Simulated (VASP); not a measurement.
Here is a VASP 6.6.1 calculation.

Contents of INCAR:

```
SYSTEM = KS
  ALGO = Normal
  EDIFF = 1E-6
  ENCUT = 520
  GGA = PS
  ISIF = 2
  ISMEAR = 0
  LASPH = .True.
  LCHARG = .True.
  LELF = .True.
  LREAL = .False.
  LVHAR = .True.
  LWAVE = .False.
  NBANDS = 57
  NELM = 80
  PREC = Accurate
  SIGMA = 0.1
```

Contents of KPOINTS:

```
k-points
0
Gamma
  4 4 5
  0 0 0
```

File POSCAR:

```
KS
8.5125
    1.000005133733      0.000000000000      0.000000000000
   -0.500002566860      0.866029849727      0.000000000000
    0.000000000000      0.000000000000      0.686771232893
K S
6 6
Direct
    0.3071432500      0.0000000000      0.0000000000
    0.6928567500      0.6928567500      0.0000000000
    0.0000000000      0.3071432500      0.0000000000
    0.6421359200      0.0000000000      0.5000000000
    0.3578640800      0.3578640800      0.5000000000
    0.0000000000      0.6421359200      0.5000000000
    0.0000000000      0.0000000000      0.3190238900
    0.0000000000      0.0000000000      0.6809761100
    0.3333333333      0.6666666667      0.1822392100
    0.3333333333      0.6666666667      0.8177607900
    0.6666666667      0.3333333333      0.8177607900
    0.6666666667      0.3333333333      0.1822392100
```

Potentials or basis: VASP PAW PBE potentials, release 64 (K_sv, S).

The run is started by

```sh
$ cat potpaw_PBE.64/K_sv/POTCAR potpaw_PBE.64/S/POTCAR > POTCAR
$ mpirun -np 1 vasp_std > vasp.out
```

**Question.** Estimate the pressure.

**Answer.** -0.6 GPa.

**Question.** Estimate the band gap on the k mesh.

**Answer.** 1.61 eV, indirect (least direct gap 1.93 eV).

**Question.** What does it give for the largest force?

**Answer.** 0.047 eV/Å.

Forces in eV/Å, atoms in the order of the input:
```
K    0.016  0.000  0.000
K   -0.008 -0.014  0.000
K   -0.008  0.014  0.000
K    0.016  0.000  0.000
K   -0.008 -0.014  0.000
K   -0.008  0.014  0.000
S    0.000  0.000 -0.047
S    0.000  0.000  0.047
S    0.000  0.000  0.029
S    0.000  0.000 -0.029
S    0.000  0.000 -0.029
S    0.000  0.000  0.029
```

Caveat: the PAW data sets were made with another functional, which shifts forces and pressure a little; an odd mesh through Γ misses points on the zone boundary, where band edges often lie.

The PBEsol single point behind this (12 atoms in its input) took 7.2 min of wall time on one MPI rank of Intel Xeon Platinum 8259CL (Skylake/Cascade Lake). The host was shared with other jobs, which can slow a run.
